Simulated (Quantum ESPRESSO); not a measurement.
CrTe2 under changes of volume

One of the cells (26.710 Å³/atom); the others are scaled copies at fixed shape and fractional positions:

```
CELL_PARAMETERS angstrom
3.86326 0.00000 0.00000
-1.93163 3.34568 0.00000
0.00000 0.00000 6.19955
ATOMIC_POSITIONS crystal
Te 0.66667 0.33333 0.74788
Te 0.33333 0.66667 0.25212
Cr 0.00000 0.00000 0.50000
```

The cell is a database's computed one.

| Quantity | Value |
| --- | --- |
| Program | Quantum ESPRESSO 7.5 |
| Functional | LDA |
| Potentials or basis | GBRV 1.5 LDA |
| Cutoff | 612 eV |
| Density cutoff | 4898 eV |
| k mesh | 8 × 8 × 5 |
| Occupations | fermi-dirac, width 0.05 eV |
| Spin | collinear spin, ferromagnetic start |
| Starting moments | [0.0, 0.0, 3.0] μB |

```tsv
volume (Å³/atom)	energy over the lowest point (meV/atom)	pressure (GPa)	moment (μB per cell)
25.108	0.00	-2.0	2.41
25.642	8.82	-3.3	2.44
26.176	21.73	-4.5	2.46
26.710	38.27	-5.5	2.48
27.244	58.03	-6.4	2.50
27.779	80.66	-7.2	2.51
28.313	?	?	?
```

Question: What does the run at 28.313 Å³/atom give?

Answer: Energy over the lowest point 105.79 meV/atom; pressure -7.9 GPa; moment 2.52 μB per cell.

Worked out: A Birch-Murnaghan fit of order 3 (a polynomial in V^(-2/3)) to the other rows has its minimum at 24.41 Å³/atom, just outside them, with B0 = V·E''(V) = 74 GPa and B' = 4.6 at fixed shape and positions, which overstates the stiffness. It gives 105.77 meV/atom at 28.313 Å³/atom, against the run's 105.79, and -dE/dV = -7.9 GPa, against -7.9. A straight line through the other rows of the moment, of slope 0.0374 μB per Å³/atom, extrapolates to 2.54 μB, against the run's 2.52.

Energies are extrapolated to zero smearing.

Caveats: a cell with one magnetic atom can't hold antiferromagnetic order, which such compounds often take.

Run times: 7 timed runs behind this (LDA single point; inputs of 3 atoms) took 57 to 82 s of wall time each (median 68 s), on 2 MPI ranks of Intel Xeon Platinum 8259CL (Skylake/Cascade Lake). Launch command: `OMP_NUM_THREADS=1 mpirun -n 2 pw.x -nk 2 -in pw.in > pw.out`. The hosts were shared with other jobs.
